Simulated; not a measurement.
# CsAuF4: lattice vibrations and screening

Aim: for CsAuF4, relax the cell, tighten the relaxation for response calculations, compute the phonons at Γ and, if it has a gap, its response to an electric field and read the electric field gradients at the nuclei.

Program: an electronic-structure code. Level of theory: DFT PBEsol, scalar-relativistic, plane waves, PAW. These are calculated values, not measurements.

## (1) The starting structure

The structure is orthorhombic, space group Immm (No. 71). Conventional cell: a = 5.337 Å, b = 6.638 Å, c = 12.677 Å, α = 90.00°, β = 90.00°, γ = 90.00°. Around Cs (site symmetry mm2) lie 12 F at 2.95 to 3.41 Å. Around Au (site symmetry mmm) lie 4 F at 1.94 Å. Around F (site symmetry m2m) lie 1 Au at 1.94 Å. F (site symmetry mm2) has 1 Au at 1.94 Å as nearest neighbours. Around F (site symmetry m) lie 1 Au at 1.94 Å.

As a file:

```xyz
12
Lattice="-2.6687 3.3189 6.3385 2.6687 -3.3189 6.3385 2.6687 3.3189 -6.3385" Properties=species:S:1:pos:R:3 pbc="T T T"
Cs    2.6687    0.0000    2.7459
Cs    0.0000    3.3189    3.5927
Au    0.0000    0.0000    6.3385
Au    0.0000    0.0000    0.0000
F     2.6687    1.3820    0.0000
F     0.0000    0.0000    4.3958
F     2.6687    1.9764    4.9358
F     0.0000    5.2953    1.4028
F     0.0000    1.9368    6.3385
F     2.6687   -1.9764    4.9358
F     0.0000    0.0000    8.2812
F     0.0000    1.3425    1.4028
```

Source of the structure: the Materials Project (structure only).

## (2) Quick check of gap, pressure and forces

input.yaml

```yaml
crystal:
  lattice:
    - [-2.668656592, 3.3188869471, 6.3385217871]
    - [2.668656592, -3.3188869471, 6.3385217871]
    - [2.668656592, 3.3188869471, -6.3385217871]
  atoms:
    - { symbol: Cs, position: [0.21660112, 0.71660112, 0.5] }
    - { symbol: Cs, position: [0.78339888, 0.28339888, 0.5] }
    - { symbol: Au, position: [0.5, 0.5, 0.0] }
    - { symbol: Au, position: [0.0, 0.0, 0.0] }
    - { symbol: F, position: [0.20820928, 0.5, 0.70820928] }
    - { symbol: F, position: [0.34675471, 0.34675471, 0.0] }
    - { symbol: F, position: [0.68709234, 0.8893464, 0.79774594] }
    - { symbol: F, position: [0.90839953, 0.1106536, 0.79774594] }
    - { symbol: F, position: [0.79179072, 0.5, 0.29179072] }
    - { symbol: F, position: [0.09160047, 0.8893464, 0.20225407] }
    - { symbol: F, position: [0.65324529, 0.65324529, 0.0] }
    - { symbol: F, position: [0.31290766, 0.1106536, 0.20225407] }
basis:
  ecutwfc: 420
kpoints:
  mp_grid: { grid: [4, 4, 4] }
hamiltonian:
  xc: pbesol
scf:
  occupations: { method: gaussian, width: 0.1 }
output:
  forces: true
  stress: true
  eigenvalues: true
```

Command:

```sh
> dft run input.yaml --threads 4 --pin off --max-ram 12288MiB --backend cpu --events-out ev --progress --plain --runs-dir out
```

Standard output (excerpt; [...] marks lines left out):

```text
Warning: RAYON_NUM_THREADS=4 ignored (pool sized by the plan → 4); use --threads N
[...]
Pseudopotentials: kind: paw
Pseudopotential: Cs, paw, valence charge 9, recommended cutoff 420 eV (normal), Cs.paw
Pseudopotential: Au, paw, valence charge 19, recommended cutoff 420 eV (normal), Au.paw
Pseudopotential: F, paw, valence charge 7, recommended cutoff 420 eV (normal), F.paw
Functional definition: PBEsol
[...]
Crystal: 12 atoms, lattice volume = 224.560 Å³
Basis set: ecut = 420 eV, 4351 PW (Γ), exchange–correlation on 108×108×108 points (8 copies of the dense FFT grid, shifted against one another)
Bands: 68, of which v1, the nominal top of the filled ones, is band 56 counted from 1 (55 counted from 0)
[...]
E sigma→0 (E₀):  -43588.284018 eV
Fermi energy:    4.741778 eV
[...]
--- Forces (eV/Å), atoms counted from 1 ---
  atom   1  Cs    -0.00000000    -0.00000000    -0.01467074
  atom   2  Cs     0.00000000     0.00000000     0.01467074
  atom   3  Au     0.00000000    -0.00000000     0.00000000
  atom   4  Au     0.00000000    -0.00000000    -0.00000000
  atom   5  F     -0.00000000     0.21862814     0.00000000
  atom   6  F     -0.00000000    -0.00000000     0.18240899
  atom   7  F      0.00000000     0.15171007     0.10910098
  atom   8  F     -0.00000000     0.15171007    -0.10910098
[...]
--- Stress (GPa, compression-positive) ---
        0.534772       0.000000       0.000000
        0.000000      -0.948873       0.000000
        0.000000       0.000000      -1.248915
  P = ⅓ Tr σ = -0.5543 GPa (-5.543 kbar)
--- Band table (eV; the first three rows and the last of 18) ---
[...]
```

Run time: 3.8 s. Hardware: 4 threads of Arm Neoverse V2, shared host; peak memory 0.81 GiB.

Read-out: pressure -0.6 GPa, largest force 0.22 eV/Å, gap on this mesh 2.36 eV. By this gap the next run takes a mesh of 8×8×8 and a smearing of 0.02 eV.

(Part 1 of 4 ends here.)
